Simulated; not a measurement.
Runs of the program on CaC2. The structure is tetragonal, space group I4/mmm (No. 139). The conventional cell has a = 3.869 Å, b = 3.869 Å, c = 6.404 Å, α = 90.00°, β = 90.00°, γ = 90.00°. Ca (site symmetry 4/mmm) is surrounded by 10 C at 2.58 to 2.81 Å. Around C (site symmetry 4mm) lie 1 C at 1.25 Å. The cell comes from a database or a generator and needn't be the stable form of this composition.

| level | share of exact exchange | gap on the mesh (eV) | pressure (GPa) | largest force (eV/Å) |
| --- | --- | --- | --- | --- |
| r2SCAN0 form with a typed share of exact exchange | 0 | (c) | -0.4 | 0.14 |
| r2SCAN0 | 0.25 | (b) | -1.3 | (a) |
| r2SCAN0 form with a typed share of exact exchange | 0.35 | 4.32 | -1.7 | 1.14 |
| r2SCAN0 form with a typed share of exact exchange | 0.1 | 2.41 | -0.7 | 0.44 |
| r2SCAN0 form with a typed share of exact exchange | 0.15 | 2.79 | -0.9 | 0.58 |
| r2SCAN0 form with a typed share of exact exchange | 0.5 | 5.49 | -2.2 | 1.53 |

Alike in all rows: task single point; potentials or basis built-in PAW; no spin polarisation; cell as given; k mesh 6 × 6 × 6; cutoff (eV) 500; smearing fermi-dirac 0.05 eV.

Estimate the missing entries.

(a) 0.87; (b) 3.55; (c) 1.66.

Caveats: the PAW data sets come from PBE, with cores solved anew for the run's functional, which leaves a small shift of forces and pressure; the thresholds are loose for stress (some runs); forces of over 1 eV/Å show positions far from the minimum, so gaps and moduli don't describe the material at rest (some runs).

A k mesh can miss the band edges.

Cost: 6 timed runs behind this (inputs of 3 atoms) took 1.6 to 34 s of wall time each (median 26 s), on 2 threads of Arm Neoverse V2. For example: r2SCAN0 single point, 27 s. Launch command: `dft run input.yaml --threads 2 --pin off --max-ram 5632MiB --backend cpu --events-out ev --progress --plain --runs-dir out`. The hosts were shared with other jobs. The program was a development build.
